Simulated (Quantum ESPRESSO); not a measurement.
Here is a Quantum ESPRESSO 7.5 calculation.

File run.py:

```python
import numpy as np
from ase.calculators.espresso import Espresso, EspressoProfile
from ase.io import read

atoms = read('POSCAR')

input_data = {
    'control': {'calculation': 'scf', 'prefix': 'pwscf', 'outdir': './tmp', 'tprnfor': True, 'tstress': True, 'disk_io': 'nowf'},
    'system': {'ecutwfc': 86.0, 'nbnd': 22, 'input_dft': 'vdw-df-cx', 'occupations': 'smearing', 'smearing': 'fd', 'degauss': 0.00734986},
    'electrons': {'conv_thr': 4e-10, 'electron_maxstep': 120, 'mixing_beta': 0.5},
}
pseudopotentials = {'Se': 'Se.upf', 'Ge': 'Ge.upf'}
profile = EspressoProfile(command='pw.x', pseudo_dir='pseudo')
dft = Espresso(profile=profile, input_data=input_data, pseudopotentials=pseudopotentials, kpts=(7, 7, 7), koffset=(0, 0, 0))
atoms.calc = dft

print(f'energy {atoms.get_potential_energy():.8f} eV')
print('forces (eV/A)')
print(np.round(atoms.get_forces(), 6))
print('stress (eV/A^3, Voigt)')
print(np.round(atoms.get_stress(), 8))
print(f'Fermi level {dft.get_fermi_level():.4f} eV')
```

Contents of POSCAR:

```
GeSe
1.0
    0.0158560000      2.8161050000      2.8542040000
    2.7848670000      0.0083440000      2.8617170000
    2.7712450000      2.8099950000      0.0219660000
Se Ge
1 1
Direct
    0.5000000000      0.5000000000      0.5000000000
    0.0000000000      0.0000000000      0.0000000000
```

Potentials or basis: PseudoDojo 0.4.1 SR LDA standard.

The run is started by

```sh
$ OMP_NUM_THREADS=1 python run.py
```

Task: Predict the band gap on the k mesh.

Result: 0.67 eV, indirect (least direct gap 0.75 eV).

Task: What does it give for the pressure?

Result: -0.6 GPa.

Stress tensor (GPa, compression positive):
```
 1.75 -0.03 -0.30
-0.03 -0.79 -0.15
-0.30 -0.15 -2.91
```

Caveat: the potentials were made for another functional, which shifts forces and pressure; an odd mesh through Γ misses points on the zone boundary, where band edges often lie.

Time and hardware: the vdW-DF-cx single point behind this (2 atoms in its input) took 4.1 min of wall time on one thread of Arm Neoverse V2. The host was shared with other jobs.
